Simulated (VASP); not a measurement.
**CdO in VASP: relaxing the cell with several functionals**

Cell and atoms of CdO in the rocksalt structure are relaxed with r2SCAN, PBEsol and LDA.

The runs shown are made with VASP 6.6.1. PAW datasets, plane waves, zero pressure. Calculated at 0 K for a non-magnetic cell.

**What is known from experiment.**

**Q: What are the lattice constant and the bond length?**
A: An X-ray value quoted from earlier work gives $a = 4.695$ Å for the bulk [8]. Films grown by molecular-beam epitaxy (MBE) give $4.6845$ Å on m-plane sapphire, from the 220 reflection, and $4.6915$ Å on c-plane sapphire, from the 111 reflection [3]. Residual strain may explain why these are smaller. In powder at room temperature, Cd K-edge EXAFS finds Cd–O at $2.347 \pm 0.007$ Å and Cd–Cd at $3.329 \pm 0.006$ Å [1]. The first distance matches half the bulk cubic edge.

**Q: How large is the band gap?**
A: Photoemission on an epitaxial (100) film places the valence-band maximum, which lies away from $\Gamma$, $0.90 \pm 0.05$ eV below the minimum of the surface electron gas; the source takes this as the indirect gap [2]. The upper level is thus a surface subband, not the bulk band edge. Tauc plots of room-temperature transmission through MBE films on sapphire were read as indirect gaps of $2$ eV (c-plane) and $2.07$ eV (m-plane) [3]. These are unusually high against the accepted value of roughly $1$ eV, perhaps because weak indirect absorption is hard to isolate in a thin film. The photoemission value is the better guide, since it does not rest on extrapolating that absorption. The direct optical gap from the same transmission study is $2.42$ eV [3]; filling of the conduction band may have widened it.

**Q: What is known of the conduction-band mass?**
A: Angle-resolved photoemission on an MBE film on MgO(001) gives a band-edge mass of about $0.14\,m_0$ for the first subband of the surface accumulation layer [7]. The non-parabolic $k\cdot p$ fit uses a direct gap derived with a model potential, and the source notes that optical measurements give a slightly smaller mass for bulk electrons [7].

**Q: Where do the core levels lie?**
A: For the same type of film, the bulk components lie at $404.26 \pm 0.01$ eV (Cd $3d_{5/2}$) and $528.95 \pm 0.01$ eV (O $1s$) against the Fermi level [7]. The CdO components of an unetched sol-gel film lie at $404.3$ and $528.9$ eV, with C $1s$ set at $284.6$ eV [5]. A sputtered film gives about $404.56$ eV for Cd $3d_{5/2}$ [6]. Energy referencing may account for part of this spread. The Cd $3d$ splitting, free of that choice, is $6.75$ eV [5] or $6.80$ eV [6].

**Q: How does pressure shift the gap of a CdO/MgO superlattice?**
A: For a short-period superlattice on r-plane sapphire, a linear fit to room-temperature absorption gives a direct gap of $2.761 \pm 0.002$ eV at zero pressure, rising by $26 \pm 2$ meV/GPa [4]. These values describe the superlattice and should not be used for bulk CdO.

Sources

[1] "Local structural studies of the cubic Cd1–xCaxO system through Cd K-edge extended X-ray absorption spectroscopic studies" (2012, doi:10.1107/S0909049512018419)
[2] "On the Origin of the Two-Dimensional Electron Gas at the CdO (100) Surface" (2018, arXiv:1809.08057)
[3] "MBE grown preferentially oriented CdMgO alloy on m- and c-plane sapphire substrates" (2023, arXiv:2302.07030)
[4] "Pressure-dependent bandgap study of MBE grown {CdO/MgO} short period SLs using diamond anvil cell" (2024, arXiv:2402.08354)
[5] "High temperature mediated rocksalt to wurtzite phase transformation in cadmium oxide nano-sheets and their theoretical evidence" (2019, arXiv:1904.10735)
[6] "Fabrication of Nanosized Island-Like CdO Crystallites-Decorated TiO2 Rod Nanocomposites via a Combinational Methodology and Their Low-Concentration NO2 Gas-Sensing Behavior" (2017, doi:10.3390/ma10070778)
[7] "Three-dimensional band structure and surface electron accumulation of rs-CdxZn1−xO studied by angle-resolved photoemission spectroscopy" (2019, doi:10.1038/s41598-019-44423-9)
[8] "The Band-Gap Studies of Short-Period CdO/MgO Superlattices" (2021, doi:10.1186/s11671-021-03517-y)

The runs below aren't set against these values.

### Step 1. The system as given

The cell comes from an earlier relaxation with PBE in another program.

Space group Fm-3m (No. 225), cubic; conventional cell a = 4.768 Å, 13.55 Å³ an atom. Cd has 6 O at 2.38 Å; O has 6 Cd at 2.38 Å.

Structure file:

```xyz
2
Lattice="0.0000 2.3840 2.3840 2.3840 0.0000 2.3840 2.3840 2.3840 0.0000" Properties=species:S:1:pos:R:3 pbc="T T T"
Cd    0.0000    0.0000    0.0000
O     2.3840    2.3840    2.3840
```

### Step 2. Relaxation with r2SCAN

Contents of INCAR:

```
ENCUT = 600.000000
SIGMA = 0.020000
EDIFF = 1.00e-07
EDIFFG = -5.00e-03
ALGO = Normal
METAGGA = R2SCAN
PREC = Accurate
IBRION = 2
ISIF = 3
ISMEAR = -1
NBANDS = 16
NELM = 120
NSW = 40
LASPH = .TRUE.
LCHARG = .FALSE.
LWAVE = .FALSE.
LREAL = .FALSE.
```

Contents of KPOINTS:

```
KPOINTS created by Atomic Simulation Environment
0
Gamma
8 8 8
0 0 0
```

Contents of POSCAR:

```
Cd O
 1.0000000000000000
    -0.0000000000000000    2.3840066795099033    2.3840066795099033
     2.3840066795099033    0.0000000000000000    2.3840066795099033
     2.3840066795099033    2.3840066795099033   -0.0000000000000000
 Cd  O
   1   1
Cartesian
  0.0000000000000000  0.0000000000000000  0.0000000000000000
  2.3840066795099033  2.3840066795099033  2.3840066795099033
```

Potentials: the recommended PBE PAW datasets, 18 valence electrons in the neutral cell.

OSZICAR:

```text
N       E                     dE             d eps       ncg     rms          rms(c)
DAV:   1     0.103579300904E+03    0.10358E+03   -0.11400E+04   960   0.132E+03
DAV:   2    -0.315525995066E+02   -0.13513E+03   -0.12265E+03  1048   0.310E+02
DAV:   3    -0.356720890503E+02   -0.41195E+01   -0.41111E+01  1144   0.603E+01
DAV:   4    -0.356829094268E+02   -0.10820E-01   -0.10820E-01  1144   0.299E+00
DAV:   5    -0.356829434187E+02   -0.33992E-04   -0.33992E-04  1216   0.155E-01    0.885E+00
DAV:   6    -0.284682163768E+02    0.72147E+01   -0.46543E+00  1216   0.474E+01    0.101E+01
DAV:   7    -0.285383385319E+02   -0.70122E-01   -0.60561E-01  1032   0.832E+00    0.504E+00
DAV:   8    -0.285540815009E+02   -0.15743E-01   -0.76991E-02  1056   0.429E+00    0.879E-01
DAV:   9    -0.285545198191E+02   -0.43832E-03   -0.20969E-02  1040   0.148E+00    0.251E-01
DAV:  10    -0.285544514900E+02    0.68329E-04   -0.13482E-03  1000   0.383E-01    0.151E-01
DAV:  11    -0.285545088467E+02   -0.57357E-04   -0.13077E-03  1080   0.376E-01    0.103E-01
DAV:  12    -0.285544401690E+02    0.68678E-04   -0.21239E-04  1080   0.187E-01    0.307E-02
DAV:  13    -0.285544421253E+02   -0.19563E-05   -0.12675E-05  1016   0.338E-02    0.670E-03
DAV:  14    -0.285544423354E+02   -0.21010E-06   -0.38066E-07  1184   0.613E-03    0.920E-03
DAV:  15    -0.285544419841E+02    0.35127E-06   -0.64915E-07  1080   0.899E-03    0.325E-04
DAV:  16    -0.285544419039E+02    0.80215E-07   -0.18988E-08   584   0.182E-03
   1 F= -.28554442E+02 E0= -.28554290E+02  d E =-.285544E+02
       N       E                     dE             d eps       ncg     rms          rms(c)
DAV:   1    -0.289855062653E+02   -0.43106E+00   -0.74460E+00   992   0.358E+01    0.450E+00
DAV:   2    -0.285974694256E+02    0.38804E+00   -0.77038E-01   984   0.118E+01    0.134E+00
DAV:   3    -0.285636439543E+02    0.33825E-01   -0.60020E-02  1080   0.476E+00    0.137E+00
DAV:   4    -0.285602897931E+02    0.33542E-02   -0.66736E-03  1064   0.885E-01    0.864E-01
DAV:   5    -0.285593031597E+02    0.98663E-03   -0.12650E-03   968   0.342E-01    0.601E-02
DAV:   6    -0.285593009469E+02    0.22128E-05   -0.12986E-04   984   0.146E-01    0.319E-02
DAV:   7    -0.285592977682E+02    0.31788E-05   -0.24367E-05   992   0.653E-02    0.870E-03
DAV:   8    -0.285592963999E+02    0.13682E-05   -0.27835E-06  1064   0.156E-02    0.554E-03
DAV:   9    -0.285592965282E+02   -0.12826E-06   -0.34237E-07   992   0.666E-03    0.121E-03
DAV:  10    -0.285592966158E+02   -0.87639E-07   -0.11064E-08   512   0.840E-04
   2 F= -.28559297E+02 E0= -.28559216E+02  d E =-.485471E-02
       N       E                     dE             d eps       ncg     rms          rms(c)
DAV:   1    -0.286355714079E+02   -0.76275E-01   -0.12834E+00   992   0.152E+01    0.197E+00
DAV:   2    -0.285715067835E+02    0.64065E-01   -0.13550E-01   976   0.466E+00    0.634E-01
DAV:   3    -0.285654993531E+02    0.60074E-02   -0.10431E-02  1056   0.189E+00    0.683E-01
DAV:   4    -0.285647439625E+02    0.75539E-03   -0.11774E-03  1080   0.394E-01    0.432E-01
DAV:   5    -0.285645238786E+02    0.22008E-03   -0.20703E-04   960   0.144E-01    0.327E-02
DAV:   6    -0.285645261579E+02   -0.22793E-05   -0.37610E-05   992   0.737E-02    0.160E-02
DAV:   7    -0.285645251976E+02    0.96029E-06   -0.63120E-06   952   0.320E-02    0.828E-03
DAV:   8    -0.285645260485E+02   -0.85081E-06   -0.62860E-07  1088   0.814E-03    0.336E-03
DAV:   9    -0.285645260824E+02   -0.33968E-07   -0.12573E-07   688   0.650E-03
   3 F= -.28564526E+02 E0= -.28564398E+02  d E =-.100842E-01
```

From OUTCAR:

```text
k-points           NKPTS =     29   k-points in BZ     NKDIM =     29   number of bands    NBANDS=     16

   NELECT =      18.0000    total number of electrons

   dimension x,y,z NGX =    28 NGY =   28 NGZ =   28
   dimension x,y,z NGXF=    56 NGYF=   56 NGZF=   56

  energy-cutoff  :      600.00
  volume of cell :       26.32
      direct lattice vectors                 reciprocal lattice vectors
    -0.000000000  2.360965838  2.360965838    -0.211777736  0.211777736  0.211777736
     2.360965838 -0.000000000  2.360965838     0.211777736 -0.211777736  0.211777736
     2.360965838  2.360965838  0.000000000     0.211777736  0.211777736 -0.211777736

 k-points in reciprocal lattice and weights: KPOINTS created by Atomic Simulation Env
   0.00000000  0.00000000  0.00000000       0.002
   0.12500000  0.00000000  0.00000000       0.016
   0.25000000  0.00000000  0.00000000       0.016
   0.37500000  0.00000000  0.00000000       0.016
   0.50000000  0.00000000  0.00000000       0.008
   0.12500000  0.12500000  0.00000000       0.012
   0.25000000  0.12500000  0.00000000       0.047
   0.37500000  0.12500000  0.00000000       0.047
[... 21 more k-points ...]

 E-fermi :   1.6318

 k-point     1 :       0.0000    0.0000    0.0000
  band No.  band energies     occupation
      1     -16.6180      2.00000
      2      -5.2680      2.00000
      3      -5.2680      2.00000
      4      -5.2680      2.00000
      5      -4.9606      2.00000
      6      -4.9606      2.00000
      7       0.2823      2.00000
      8       0.2823      2.00000
      9       0.2823      2.00000
     10       1.6219      1.24324
     11      17.2635      0.00000
     12      19.2453      0.00000
     13      19.2453      0.00000
     14      19.2453      0.00000
     15      20.6736      0.00000
     16      20.6736      0.00000

 k-point     2 :       0.1250    0.0000    0.0000
  band No.  band energies     occupation
      1     -16.5206      2.00000
      2      -5.3287      2.00000
      3      -5.2555      2.00000
      4      -5.2555      2.00000
      5      -5.0498      2.00000
      6      -5.0498      2.00000
      7      -0.7665      2.00000
      8       0.4861      2.00000
      9       0.4861      2.00000
     10       2.9128      0.00000
     11      15.3512      0.00000
     12      18.1628      0.00000
     13      18.1628      0.00000
     14      18.8052      0.00000
     15      20.9314      0.00000
     16      20.9314      0.00000

 k-point     3 :       0.2500    0.0000    0.0000
  band No.  band energies     occupation
      1     -16.2750      2.00000
      2      -5.5641      2.00000
      3      -5.4774      2.00000
      4      -5.4774      2.00000
      5      -4.9749      2.00000
      6      -4.9749      2.00000
      7      -1.7621      2.00000
      8       0.9523      2.00000
      9       0.9523      2.00000
     10       4.6471      0.00000
     11      12.4870      0.00000
     12      16.2830      0.00000
     13      16.2830      0.00000
     14      18.9967      0.00000
     15      21.8563      0.00000
     16      21.8563      0.00000

 k-point     4 :       0.3750    0.0000    0.0000
  band No.  band energies     occupation
      1     -16.0123      2.00000
      2      -5.9354      2.00000
      3      -5.7427      2.00000
      4      -5.7427      2.00000
      5      -4.8146      2.00000
      6      -4.8146      2.00000
      7      -2.1545      2.00000
      8       1.3968      1.99998
      9       1.3968      1.99998
     10       6.0479      0.00000
     11      10.3406      0.00000
     12      14.8501      0.00000
     13      14.8501      0.00000
     14      19.5369      0.00000
     15      23.3058      0.00000
     16      23.3058      0.00000

[... the tables of k-points 5 to 29 left out ...]

  Total       -0.0002996     -0.0002996     -0.0002996      0.0000000      0.0000000     -0.0000000
  in kB       -0.0182359     -0.0182359     -0.0182359      0.0000000      0.0000000     -0.0000000
  external PRESSURE =      -0.0182359 kB  Pullay stress =       0.0000000 kB

 POSITION                                       TOTAL-FORCE (eV/Angst)
 -----------------------------------------------------------------------------------
      0.00000      0.00000      0.00000         0.000000      0.000000      0.000000
      2.36097      2.36097      2.36097        -0.000000     -0.000000     -0.000000
 -----------------------------------------------------------------------------------
    total drift:                                0.000000      0.000000      0.000000

  FREE ENERGIE OF THE ION-ELECTRON SYSTEM (eV)
  ---------------------------------------------------
  free  energy   TOTEN  =       -28.5645260824 eV

  energy  without entropy=      -28.5642692276  energy(sigma->0) =      -28.56439766
```

CONTCAR

```
Cd O
   1.00000000000000
    -0.0000000000000000    2.3609658382407712    2.3609658382407712
     2.3609658382407712   -0.0000000000000000    2.3609658382407712
     2.3609658382407712    2.3609658382407712    0.0000000000000000
  Cd              O
     1     1
Direct
     0.0000000000000000    0.0000000000000000    0.0000000000000000
     0.5000000000000000    0.5000000000000000    0.5000000000000000

  0.00000000E+00  0.00000000E+00  0.00000000E+00
  0.00000000E+00  0.00000000E+00  0.00000000E+00
```

|  | before | after | change |
| --- | --- | --- | --- |
| a (Å) | 4.768 | 4.722 | -0.97 % |
| volume (Å³/atom) | 13.549 | 13.160 | -2.87 % |
| shortest distance (Å) | 2.384 | 2.361 | -0.97 % |
| space group | Fm-3m | Fm-3m | same |

[end of part 1 of 2]
